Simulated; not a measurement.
LiScS2 under strains and displacements

Level of theory: DFT PBE, scalar-relativistic, plane waves, PAW.

Settings: cutoff 420 eV, Γ-centred mesh 9×9×9 on the computed 4-atom cell, Gaussian smearing of 0.02 eV; no spin polarisation.

Reference cell:

```
Li Sc S
1.0
     1.84544    1.06547    6.04889
    -1.84544    1.06547    6.04889
     0.00000   -2.13093    6.04889
Li Sc S
1 1 2
Direct
  0.00000 0.00000 0.00000
  0.50000 0.50000 0.50000
  0.75278 0.75278 0.75278
  0.24722 0.24722 0.24722
```

Each variant moves atoms of this cell by the vectors given, if any (Å), and then applies a symmetric strain (tensor components, Cartesian axes). The reference cell isn't relaxed at this level. Energies are per atom at zero smearing, counted from the lowest variant. Pressure is positive in compression.

1. no strain; moves: Sc2 (0.000, 0.045, 0.000)
2. strain (xx yy zz yz xz xy, %) 2.77 2.77 5.77 0.00 0.00 0.00; moves: S3 (0.000, 0.000, -0.085); S4 (0.000, 0.000, 0.085)
3. strain (xx yy zz yz xz xy, %) 0.13 0.13 -8.87 0.00 0.00 0.00; moves: S3 (0.000, 0.000, -0.141); S4 (0.000, 0.000, 0.141)
4. strain (xx yy zz yz xz xy, %) -5.75 -5.75 3.25 0.00 0.00 0.00; moves: S3 (0.000, 0.000, -0.354); S4 (0.000, 0.000, 0.354)
5. strain (xx yy zz yz xz xy, %) 1.85 1.85 -4.15 0.00 0.00 0.00; moves: S3 (0.000, 0.000, 0.042); S4 (0.000, 0.000, -0.042)
6. strain (xx yy zz yz xz xy, %) -0.82 -0.82 5.18 0.00 0.00 0.00; moves: S3 (0.000, 0.000, 0.085); S4 (0.000, 0.000, -0.085)
7. strain (xx yy zz yz xz xy, %) -0.53 -0.53 2.47 0.00 0.00 0.00; moves: S3 (0.000, 0.000, -0.042); S4 (0.000, 0.000, 0.042)
8. strain (xx yy zz yz xz xy, %) -3.28 1.52 -2.69 -0.77 2.54 -0.64; moves: Li1 (0.082, -0.035, -0.037); Sc2 (-0.046, -0.055, 0.191); S3 (-0.025, -0.060, -0.066); S4 (-0.011, 0.151, -0.087)

```json
{"result": "A", "ΔE (meV/atom)": "13.6", "P (GPa)": "0.76", "largest force (eV/Å)": "0.49", "gap on mesh (eV)": "1.54"}
{"result": "B", "ΔE (meV/atom)": "64.4", "P (GPa)": "4.23", "largest force (eV/Å)": "0.82", "gap on mesh (eV)": "0.71"}
{"result": "C", "ΔE (meV/atom)": "90.7", "P (GPa)": "-7.87", "largest force (eV/Å)": "1.40", "gap on mesh (eV)": "1.32"}
{"result": "D", "ΔE (meV/atom)": "9.9", "P (GPa)": "-1.69", "largest force (eV/Å)": "0.61", "gap on mesh (eV)": "1.33"}
{"result": "E", "ΔE (meV/atom)": "160.8", "P (GPa)": "6.83", "largest force (eV/Å)": "3.58", "gap on mesh (eV)": "0.95"}
{"result": "F", "ΔE (meV/atom)": "381.4", "P (GPa)": "0.73", "largest force (eV/Å)": "3.55", "gap on mesh (eV)": "0.05"}
{"result": "G", "ΔE (meV/atom)": "18.5", "P (GPa)": "1.70", "largest force (eV/Å)": "0.56", "gap on mesh (eV)": "1.48"}
{"result": "H", "ΔE (meV/atom)": "0.0", "P (GPa)": "0.41", "largest force (eV/Å)": "0.19", "gap on mesh (eV)": "1.53"}
```

Which variant gave which result?

A is 6, B is 3, C is 2, D is 7, E is 8, F is 4, G is 5, H is 1.

An odd mesh misses points on the zone edge, so a gap read on it can be too wide.

Cost: 8 timed runs behind this (PBE single point; inputs of 4 atoms) took 2.4 to 21 s of wall time each (median 2.9 s), on one thread (processor not recorded). Launch command: `dft run input.yaml --threads 1 --pin off --max-ram 1331MiB --backend cpu --events-out ev --progress --plain --runs-dir out`. The program was a development build.
